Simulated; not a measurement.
**CrBr2: the effect of functional**

Crystal: CrBr2.

```xyz
3
Lattice="3.7695 -1.8432 0.0000 3.7695 1.8432 0.0000 -0.7317 0.0000 6.5088" Properties=species:S:1:pos:R:3 pbc="T T T"
Br    2.1095    0.0000    4.9907
Br    4.6978    0.0000    1.5180
Cr    0.0000    0.0000    0.0000
```

The cell is a database's computed one.

The cell isn't the ideal one: volume scaled by 1.02.

Alike in all runs:

```yaml
Program: an electronic-structure code
Task: single point
Potentials_or_basis: built-in PAW
k_mesh: 8 × 8 × 4
Occupations: fermi-dirac, width 0.05 eV
Spin: collinear spin, ferromagnetic start
Starting_moments: "[0.0, 0.0, 3.0] μB"
```

| functional | cutoff | gap on the mesh (eV) | pressure (GPa) | largest force (eV/Å) |
| --- | --- | --- | --- | --- |
| LDA | 420 eV (not typed: the program's choice for these potentials) | 0.26 | -4.7 | 0.70 |
| PBEsol | 420 eV (not typed: the program's choice for these potentials) | ? | ? | ? |
| r2SCAN | 500 eV (not typed: the program's choice for these potentials) | 1.07 | -1.4 | 0.23 |

Question: What does the run with functional PBEsol give?

Answer: gap on the mesh 0.40 eV; pressure -3.0 GPa; largest force 0.52 eV/Å.

Caveats: the PAW data sets come from PBE, with cores solved anew for the run's functional, which leaves a small shift of forces and pressure; this functional lacks dispersion, which binds the layers, so the pressure and a relaxed spacing across them are unreliable (some runs); the magnetic or orbital state may not be the lowest (some runs).

A k mesh can miss the band edges.

Wall times with 3 atoms in the input: LDA single point, 8 s; PBEsol single point, 13 s; r2SCAN single point, 47 s. They ran on 2 threads of AMD EPYC 7R43 (Zen 3). Launch command: `dft run input.yaml --threads 2 --pin off --max-ram 5632MiB --backend cpu --events-out ev --progress --plain --runs-dir out`. The times give a sense of scale, and aren't a controlled comparison. The hosts were shared, so the times are rough. The program was a development build.
